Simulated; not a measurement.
Trial inputs on SrIrO3

All trials start from this input:

```yaml
crystal:
  lattice:
    - [3.998048, 0.0, 0.0]
    - [0.0, 3.998048, 0.0]
    - [0.0, 0.0, 3.998048]
  atoms:
    - { symbol: Sr, position: [0.0, 0.0, 0.0] }
    - { symbol: Ir, position: [0.5, 0.5, 0.5], spin: 1.0 }
    - { symbol: O, position: [0.5, 0.5, 0.0] }
    - { symbol: O, position: [0.5, 0.0, 0.5] }
    - { symbol: O, position: [0.0, 0.5, 0.5] }
basis:
  ecutwfc: 420
kpoints:
  mp_grid: { grid: [4, 4, 4] }
hamiltonian:
  xc: pbe
scf:
  occupations: { method: gaussian, width: 0.1 }
  lower_state_search: "off"
output:
  forces: true
  stress: true
  eigenvalues: true
  populations: true
magnetization:
  spin_polarized: true
```

Command:

```bash
dft run input.yaml --threads 1 --pin off --max-ram 1331MiB --backend cpu --events-out ev --progress --plain --runs-dir out
```

The run converges in 12 SCF iterations on 10 irreducible k-points: pressure 0.62 GPa, no gap, cell moment 1.03 μB.

These settings were drawn at random to show what each does; none of the numbers is a converged property of the crystal. Each trial's input is given as a difference from the reference's; energies are extrapolated to zero smearing where there is one, and pressure is positive in compression.

Trial 1:

```diff
 kpoints:
-  mp_grid: { grid: [4, 4, 4] }
+  mp_grid: { grid: [1, 1, 1] }
 hamiltonian:
-  xc: pbe
+  xc: blyp
 scf:
-  occupations: { method: gaussian, width: 0.1 }
+  occupations: { method: fixed, width: 0.1 }
+  max_iter: 89
```

What happens?

The program refuses the input:

```text
Error: inconsistent input (scf.occupations.method, magnetization): a σ = 0 step fill (method: fixed, or a smearing width below the step floor) cannot realise an odd electron count (45) without a locked total moment — the per-k integer fill puts the same N_el/2 bands in each spin channel …
```

Next try, with these keys changed back:

```diff
 scf:
-  occupations: { method: fixed, width: 0.1 }
+  occupations: { method: gaussian, width: 0.1 }
```

The run converges in 40 SCF iterations on 1 irreducible k-point: pressure 17.37 GPa, no gap, cell moment 1.09 μB.